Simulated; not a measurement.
## Polymorphs of BaAs3

The calculation used DFT PBE, scalar-relativistic, plane waves, PAW. Settings: cutoff 420 eV, Γ-centred meshes no coarser than 0.19 Å⁻¹ for metals and 0.3 Å⁻¹ for insulators (2π included), Gaussian smearing.

Temperature and zero-point effects are left out. The comparison covers the computed candidates alone. For metals, differences of a few meV/atom aren't resolved. No run is spin-polarised.

| # | started from | space group | atoms | V (Å³/atom) | ΔE (meV/atom) | gap on mesh (eV) |
| --- | --- | --- | --- | --- | --- | --- |
| 1 | database cell | C2/m (No. 12) | 8 | 28.3 | 0 | 0.00 |
| 2 | BiF3 (D0_3) type | Fm-3m (No. 225) | 4 | 25.5 | 579 | 0.00 |
| 3 | A15 type | Pm-3n (No. 223) | 8 | 25.7 | 633 | 0.00 |

The lowest structure: Space group C2/m (No. 12), monoclinic, a = 10.279 Å, b = 7.862 Å, c = 6.109 Å, β = 113.4°. Around Ba lie 9 As at 3.28–3.58 Å and 1 As at 3.79 Å (next Ba at 4.14 Å); As on Wyckoff site j (4 atoms of the primitive cell) has 2 As at 2.49–2.50 Å; around As on Wyckoff site i (2 atoms of the primitive cell) lie 3 As at 2.49–2.53 Å. Its energy against the elements is -0.65 eV/atom. Formation energies are uncorrected and refer to the lowest elemental structures computed at the same level.

Space group C2/m (No. 12). a = 10.279 Å, b = 7.862 Å, c = 6.109 Å, α = 90.00°, β = 113.42°, γ = 90.00°
```
atom  site  symmetry       x       y       z
  Ba    4i         m  0.3353  0.5000  0.1655
  As    8j         1  0.1390  0.7660  0.3165
  As    4i         m  0.0039  0.5000  0.2957
```

The second: Space group Fm-3m (No. 225), cubic, a = 7.415 Å. Around Ba lie 8 As at 3.21 Å and 6 As at 3.71 Å; As on Wyckoff site b (1 atom of the primitive cell) is coordinated by 8 As at 3.21 Å and 6 Ba at 3.71 Å; As on Wyckoff site c (2 atoms of the primitive cell) is coordinated by 4 As at 3.21 Å, 4 Ba at 3.21 Å and 6 As at 3.71 Å.

(1) Which structure would take over first under pressure, if all were incompressible?

## Answers

(1) Number 2, Fm-3m (No. 225), has the least ΔE/ΔV: 579 meV/atom over 28.31 − 25.48 Å³/atom, about 33 GPa. This crude estimate ignores compression.

Cost: 7 of the runs behind this took 3.1 s to 8.5 min of wall time each (median 46 s), on one thread of Arm Neoverse V1 or Intel Xeon Platinum 8259CL (Skylake/Cascade Lake), where recorded. Launch command of the longest: `dft run input.yaml --threads 1 --pin off --max-ram 2560MiB --backend cpu --events-out ev --progress --plain --runs-dir out`. Some hosts were shared, so the times are rough. The program was a development build.
